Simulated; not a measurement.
## What DFT gives for Mg$_{3}$Au

```
CELL_PARAMETERS angstrom
4.64906 0.00000 0.00000
-2.32453 4.02621 0.00000
0.00000 0.00000 8.47652
ATOMIC_POSITIONS crystal
Mg 0.33330 0.66670 0.58300
Mg 0.66660 0.33330 0.08300
Mg 0.33330 0.66670 0.91700
Mg 0.66670 0.33340 0.41700
Au 0.00000 0.00000 0.25000
Au 0.00000 0.00000 0.75000
Mg 0.33330 0.66670 0.25000
Mg 0.66660 0.33330 0.75000
```

The numbers come from plane-wave PAW DFT: PBE, no spin polarisation, 420 eV, 8×8×4 Γ-centred k points, fermi-dirac occupations (width 0.1147 eV). Nothing was relaxed.

Charges: Bader charges in e: Mg +0.82 to +1.18, Au -2.82. In the mean Mg gives up most and Au takes most.
Forces: The largest is on Mg1 (and as large on other atoms): 0.24 eV/Å, components (0.00, 0.00, 0.24). It makes 180° with the line to a nearest neighbour, Mg7 at 2.82 Å, pointing away from it.
Contacts: Au–Mg at 2.68 Å: least valence density 0.19 e/Å³ and ELF 0.12 there. Mg–Mg at 2.82 Å: least valence density 0.13 e/Å³ and ELF 0.36 there. These are pseudo-fields; inside the PAW spheres they differ from the all-electron ones.
Stress: The pressure is 4.7 GPa (compression positive), so with the atoms held at these fractions the cell would first expand. The principal stresses 1.9, 1.9, 10.3 GPa differ, so its shape would change too.
At the Fermi level: It is a metal, with about 2.9 states/eV a cell as the mean within 0.25 eV of the Fermi level.

Origin: a database entry at a rescaled volume.

Timing: the run behind this (8 atoms in its input) took 2.3 min on one thread (processor not recorded). The command was `dft run input.yaml --threads 1 --pin off --max-ram 2560MiB --backend cpu --events-out ev --progress --plain --runs-dir out`. The program was a development build.
